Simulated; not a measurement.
**Find the missing element**

Cell vectors (Å):

```
0.0000 2.9699 2.9699
2.9699 0.0000 2.9699
2.9699 2.9699 0.0000
```

| atom | a | b | c |
| --- | --- | --- | --- |
| Sc | 0.5000 | 0.5000 | 0.5000 |
| X | 0.0000 | 0.0000 | 0.0000 |

All numbers below come from PBEsol, all-electron LAPW, scalar-relativistic. k mesh 10×10×10, fine mesh 16×16×16, Fermi-Dirac smearing of 0.100 eV, lines of 0.25 eV, Drude damping 0.1 eV.

Independent-particle optical response of a crystal from Kohn-Sham bands on the fine mesh with a Drude term, no local fields or excitons; Cartesian axes as in the cell vectors.

```
Fine mesh              : 16, 16, 16
Line width             : 0.25 eV
Drude damping          : 0.1 eV
Further gaussian width : 0.3 eV
```

| photon energy (eV) | dielectric imag xx |
| --- | --- |
| 1.2 | 19.53 |
| 2.4 | 18.98 |
| 3.6 | 12.36 |
| 4.8 | 9.73 |
| 6 | 6.25 |
| 7.2 | 3.07 |
| 8.4 | 2.24 |
| 9.6 | 1.31 |
| 10.8 | 0.88 |
| 12 | 0.92 |
| 13.2 | 0.59 |
| 14.4 | 0.33 |
| 15.6 | 0.22 |
| 16.8 | 0.12 |
| 18 | 0.13 |
| 19.2 | 0.15 |
| 20.4 | 0.13 |
| 21.6 | 0.09 |
| 22.8 | 0.13 |
| 24 | 0.22 |
| 25.2 | 0.18 |
| 26.4 | 0.14 |
| 27.6 | 0.13 |
| 28.8 | 0.36 |
| 30 | 1.76 |

Problem. All X atoms are one element. Which one was computed?

Solution. Bi; the crystal is ScBi (Fm-3m, a database entry that needn't be its stable phase).

Keep in mind: these sums move with the mesh, by several per cent and more for small sheets; Fermi surface not resolved by the mesh; spectra summed at the mesh points alone; no spin-orbit coupling on heavy atoms.

The PBEsol band structure behind this (2 atoms in its input) took 3.4 min (wall time) on one thread of Arm Neoverse V2, with a peak memory of 0.5 GiB. The command was `dft run input.yaml --threads 1 --pin off --max-ram 3072MiB --backend cpu --events-out ev --progress --plain --runs-dir out`. The host was shared, and the program was a development build.
